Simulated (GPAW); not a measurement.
Ru:

```
Ru
1.0
     2.70580    0.00000    0.00000
    -1.35290    2.34329    0.00000
     0.00000    0.00000    4.28190
Ru
2
Direct
  0.66667 0.33333 0.75000
  0.33333 0.66667 0.25000
```

- Program: GPAW 26.7.0
- Task: relaxation of cell and atoms
- Functional: PBEsol
- Potentials or basis: PAW data sets generated in the run's folder for this functional
- Cutoff: 600 eV
- Basis: pw
- k mesh: 8 × 8 × 5
- Occupations: fermi-dirac, width 0.05 eV
- Spin: no spin polarisation

At the start: pressure -7.5 GPa; volume 13.57 Å³/atom.

**Question.** Where does the relaxation end?

**Answer.** Over 3 steps the energy falls by 6.7 meV/atom and the volume is 13.26 Å³/atom (-2.3 %); space group P6_3/mmc (No. 194, to 0.05 Å).

Step by step:
```csv
step,energy change (eV),largest force (eV/Å),pressure (GPa),volume (Å³)
1,0.0000,0.0000,-7.46,27.15
2,-0.0115,0.0000,-3.13,26.78
3,-0.0135,0.0000,0.11,26.53
```

Final structure:
```xyz
2
Lattice="2.6862 0.0000 0.0000 -1.3431 2.3263 0.0000 0.0000 0.0000 4.2455" Properties=species:S:1:pos:R:3 pbc="T T T"
Ru    1.3431    0.7754    3.1841
Ru    0.0000    1.5509    1.0614
```

Caveat: the real-space grid changes only in steps as the cell moves.

Run time: the PBEsol cell relaxation behind this (2 atoms in its input) took 81 s on one thread of Intel Xeon at 2.5 GHz (Skylake/Cascade Lake). The host was shared with other jobs.
